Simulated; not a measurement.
# WO3: a single-point run

Aim: the field gradients at the nuclei of WO3, from a sound single-point run.

Program: an electronic-structure code. Level of theory: DFT, PBE, plane-wave PAW, default files, scalar-relativistic. These are calculated values, not measurements.

## Step 1: The structure to begin with

The structure is monoclinic, space group P2_1/c (No. 14). Conventional cell: a = 5.261 Å, b = 5.128 Å, c = 7.650 Å, α = 90.00°, β = 92.05°, γ = 90.00°. Around W (site symmetry 1) lie 6 O at 1.78 to 2.13 Å. Around O (site symmetry 1) lie 2 W at 1.79 to 2.05 Å. O (site symmetry 1) has 2 W at 1.85 to 2.02 Å as nearest neighbours. O (site symmetry 1) is surrounded by 2 W at 1.78 to 2.13 Å.

Structure file:

```
W O
1.0
     5.26100    0.00000    0.00000
     0.00000    5.12800    0.00000
    -0.27365    0.00000    7.64510
W O
4 12
Direct
  0.25630 0.26810 0.28820
  0.74370 0.76810 0.21180
  0.74370 0.73190 0.71180
  0.25630 0.23190 0.78820
  0.95800 0.03900 0.20200
  0.04200 0.53900 0.29800
  0.04200 0.96100 0.79800
  0.95800 0.46100 0.70200
  0.44200 0.95400 0.19900
  0.55800 0.45400 0.30100
  0.55800 0.04600 0.80100
  0.44200 0.54600 0.69900
  0.25500 0.32700 0.01200
  0.74500 0.82700 0.48800
  0.74500 0.67300 0.98800
  0.25500 0.17300 0.51200
```

## Step 2: Running it

File input.yaml:

```yaml
crystal:
  lattice:
    - [5.261, 0.0, 0.0]
    - [0.0, 5.128, 0.0]
    - [-0.2736528649, 0.0, 7.6451039306]
  atoms:
    - { symbol: W, position: [0.2563, 0.2681, 0.2882] }
    - { symbol: W, position: [0.7437, 0.7681, 0.2118] }
    - { symbol: W, position: [0.7437, 0.7319, 0.7118] }
    - { symbol: W, position: [0.2563, 0.2319, 0.7882] }
    - { symbol: O, position: [0.958, 0.039, 0.202] }
    - { symbol: O, position: [0.042, 0.539, 0.298] }
    - { symbol: O, position: [0.042, 0.961, 0.798] }
    - { symbol: O, position: [0.958, 0.461, 0.702] }
    - { symbol: O, position: [0.442, 0.954, 0.199] }
    - { symbol: O, position: [0.558, 0.454, 0.301] }
    - { symbol: O, position: [0.558, 0.046, 0.801] }
    - { symbol: O, position: [0.442, 0.546, 0.699] }
    - { symbol: O, position: [0.255, 0.327, 0.012] }
    - { symbol: O, position: [0.745, 0.827, 0.488] }
    - { symbol: O, position: [0.745, 0.673, 0.988] }
    - { symbol: O, position: [0.255, 0.173, 0.512] }
kpoints:
  mp_grid: { grid: [4, 4, 3] }
scf:
  occupations: { method: methfessel_paxton, width: 1.0 }
  max_iter: 80
hamiltonian:
  xc: pbe
  pseudopotentials: { kind: paw }
output:
  forces: true
  stress: true
  populations: true
  efg: { quadrupole_moments_barn: { O: -0.02558 }, contact_densities: true }
```

The run is started by

```bash
dft run input.yaml --threads 1 --pin off --max-ram 3072MiB --backend cpu --events-out ev --progress --plain --runs-dir out
```

Log, shortened:

```text
Warning: RAYON_NUM_THREADS=1 ignored (pool sized by the plan → 1); use --threads N
band count auto-derived: 87 (N_el = 128.0; filled up to band 64; 80 by the electrons, moments and atoms)
W: output.efg is read without spin–orbit coupling, which moves field gradients at and beside such atoms by some per cent and up to a factor of two; PAW files take it under magnetization.noncollinear and magnetization.spin_orbit
[...]
Pseudopotentials: kind: paw
Pseudopotential: W, paw, valence charge 14, recommended cutoff 420 eV (normal), W.paw
Pseudopotential: O, paw, valence charge 6, recommended cutoff 420 eV (normal), O.paw
Functional definition: PBE
[...]
Crystal: 16 atoms, lattice volume = 206.253 Å³
Basis set: ecut = 420 eV, 4035 PW (Γ), exchange–correlation on 72×72×108 points (8 copies of the dense FFT grid, shifted against one another)
Bands: 87, of which v1, the nominal top of the filled ones, is band 64 counted from 1 (63 counted from 0)
Symmetry: 4 space group operations
Space group: P21/c (ITA 14), of the structure as read, at distance tolerance 5.9e-5 Å
k-points: 21 of 48
[...]
SCF iter   1: F=—  HF=-48352.984903 eV  |F-HF|=—  |Δ(HF+E_count)|=         —  Δρ=4.95e-3  dr2=4.03e-2  ethr=1.77e-3  ⟨swp⟩=5.0  Hψ=7022  notcnv=0
[...]
SCF iter   8: F=-48352.983328 eV  HF=-48352.983329 eV  |F-HF|=6.40e-8  |Δ(HF+E_count)|=   2.63e-7  S|Δr|=    0.00e0  Δρ=6.88e-6  dr2=8.93e-8  ethr=7.81e-11  ⟨swp⟩=11.2  Hψ=7431  notcnv=0
[...]
            electrostatic potential = -14800.818636 V   contact ρ = 8822142.479397 e/Å³
[...]
            electrostatic potential = -624.153890 V   contact ρ = 2157.851810 e/Å³
[...]
            electrostatic potential = -624.153890 V   contact ρ = 2157.851810 e/Å³
[...]
            electrostatic potential = -624.153890 V   contact ρ = 2157.851810 e/Å³
[...]
            electrostatic potential = -624.153890 V   contact ρ = 2157.851810 e/Å³
[...]
            electrostatic potential = -624.362958 V   contact ρ = 2157.696044 e/Å³
[...]
            electrostatic potential = -624.362958 V   contact ρ = 2157.696044 e/Å³
[...]
            electrostatic potential = -624.362958 V   contact ρ = 2157.696044 e/Å³
[...]
            electrostatic potential = -624.362958 V   contact ρ = 2157.696044 e/Å³
[...]
            electrostatic potential = -624.248706 V   contact ρ = 2158.204676 e/Å³
[...]
            electrostatic potential = -624.248706 V   contact ρ = 2158.204676 e/Å³
[...]
            electrostatic potential = -624.248706 V   contact ρ = 2158.204676 e/Å³
[...]
            electrostatic potential = -624.248706 V   contact ρ = 2158.204676 e/Å³
--- Band table (eV; the first three rows and the last of 21) ---
[...]
--- Löwdin populations: 16 sites ---
  site symbol       q [e]
     0      W     12.1174
     1      W     12.1174
     2      W     12.1174
     3      W     12.1174
     4      O      6.5614
     5      O      6.5614
     6      O      6.5614
     7      O      6.5614
     8      O      6.6062
     9      O      6.6062
    10      O      6.6062
    11      O      6.6062
    12      O      6.5585
    13      O      6.5585
    14      O      6.5585
    15      O      6.5585
  spilling = 0.004890 (of n_electrons = 128.000000)
```

Run time: 26 s. Hardware: 1 thread of Arm Neoverse V2, shared host; peak memory 0.62 GiB.

## Step 3: Can this be trusted?

This run ends as converged, with warnings (gradients without spin orbit). That alone doesn't make the input a sound one.

The suspect setting: scf.occupations.method is methfessel_paxton; scf.occupations.width is 1.0. The width is far wider than usual, so occupations near the Fermi level are blurred and the entropy term grows.

Run again and compare: set scf.occupations.method to fermi_dirac and scf.occupations.width to 0.02.

## Step 4: A check with that setting changed

Other changes include scf.max_iter, output requests.

input.yaml, as its differences from that of step 2:

```diff
@@ -25,4 +25,3 @@
 scf:
-  occupations: { method: methfessel_paxton, width: 1.0 }
-  max_iter: 80
+  occupations: { method: fermi_dirac, width: 0.02 }
 hamiltonian:
@@ -35 +34,5 @@
   efg: { quadrupole_moments_barn: { O: -0.02558 }, contact_densities: true }
+  write_density: true
+  write_potential: true
+  elf: true
+  volumetric_format: npy
```

The run is started by

```bash
dft run input.yaml --threads 1 --pin off --max-ram 3072MiB --backend cpu --events-out ev --progress --plain --runs-dir out
```

The main lines of its log:

```text
[...]
Basis set: ecut = 420 eV, 4035 PW (Γ), exchange–correlation on 72×72×108 points (8 copies of the dense FFT grid, shifted against one another)
[...]
k-points: 21 of 48
[...]
SCF iter   1: F=—  HF=-48353.095228 eV  |F-HF|=—  |Δ(HF+E_count)|=         —  Δρ=4.25e-3  dr2=2.56e-2  ethr=1.77e-3  ⟨swp⟩=6.0  Hψ=6283  notcnv=0  defer=79
preconditioner: auto → Resta (q_TF=auto, 2.520 Å⁻¹)  ε∞=6.0  [insulator: Δε(μ)=2.303 eV  Ē_g=11.345 eV  σ=0.020 eV  W_gap=1.00  n_scr=52 (ndim 8)  ℏωp=25.3 eV  f_vac=0.125  D(μ)=0.00/eV (n_scr^D=0)  ε∞_Penn≈6.0]
SCF iter   2: F=—  HF=-48353.094447 eV  |F-HF|=—  |Δ(HF+E_count)|=   7.81e-4  Δρ=2.29e-3  dr2=4.53e-3  ethr=2.00e-5  ⟨swp⟩=2.0  Hψ=2811  notcnv=0  defer=202
[...]
SCF iter   8: F=—  HF=-48353.096004 eV  |F-HF|=—  |Δ(HF+E_count)|=   3.40e-7  Δρ=1.12e-5  dr2=2.35e-7  ethr=7.81e-11  ⟨swp⟩=16.1  Hψ=12676  notcnv=0
SCF iter   9: F=-48353.096004 eV  HF=-48353.096004 eV  |F-HF|=6.94e-9  |Δ(HF+E_count)|=   2.98e-8  Δρ=2.12e-6  dr2=7.43e-9  ethr=7.81e-11  ⟨swp⟩=7.0  Hψ=11063  notcnv=0
[...]
SCF converged after 9 iterations
Free energy (F): -48353.096004 eV
[...]
E sigma→0 (E₀):  -48353.096004 eV
Fermi energy:    7.766076 eV
[...]
  P = ⅓ Tr σ = 2.6913 GPa (26.913 kbar)
[...]
```

It took 33 s on 1 thread of Arm Neoverse V2, shared host; peak memory 0.6 GiB.

Site by site (atoms counted from 1):

| site | atoms | first shell | V_zz (10²¹ V/m²) | η | C_Q (MHz) |
| --- | --- | --- | --- | --- | --- |
| W | 1, 2, 3, 4 | 6 O at 1.78–2.13 Å | -13.94 | 0.18 | – |
| O5 | 5, 6, 7, 8 | 2 W at 1.79–2.05 Å, angle 155° | 3.22 | 0.59 | -1.99 (¹⁷O) |
| O9 | 9, 10, 11, 12 | 2 W at 1.85–2.02 Å, angle 145° | 4.52 | 0.08 | -2.79 (¹⁷O) |
| O13 | 13, 14, 15, 16 | 2 W at 1.78–2.13 Å, angle 156° | 3.00 | 0.42 | -1.85 (¹⁷O) |

Conventions: |V_zz| ≥ |V_yy| ≥ |V_xx|, η = (V_xx − V_yy)/V_zz, C_Q = eQV_zz/h. Q values from Pyykkö, Mol. Phys. 116, 1328 (2018). A dash under C_Q marks elements without a common quadrupolar isotope.

```csv
run,ending,energy change,pressure (GPa),gap (eV),force (eV/Å),cycles,time
first try,converged,-2.0 meV/atom (σ→0),2.2,2.28,1.14,8,26 s
second try,converged,0,2.7,2.31,1.07,9,33 s
```

## Step 5: Summary of results

```
                           quantity                    value
                          first try  converged, 8 SCF cycles
                 fault in the input    smearing far too wide
                         second try  converged, 9 SCF cycles
energy (zero set by the potentials)           -48353.0960 eV
                           pressure                 2.69 GPa
                    gap on the mesh                  2.31 eV
                      largest force               1.068 eV/Å
               largest V_zz in size   13.94 × 10²¹ V/m² at W
```

In words: Both runs converge, but the first lies -2.0 meV/atom from the second (σ→0 energies, a poor extrapolation at such a width); on mending, the pressure goes from 2.2 to 2.7 GPa, the gap on the mesh goes from 2.28 to 2.31 eV, the largest force goes from 1.14 to 1.07 eV/Å. The second, on usual settings, is the one to trust of the two, though its own convergence isn't tested here. The largest force in the second run is 1.068 eV/Å, so the atoms are not at their relaxed places.

The gaps are Kohn-Sham values of a semilocal functional, not quasiparticle or optical gaps. Such gaps usually fall short of the measured ones.
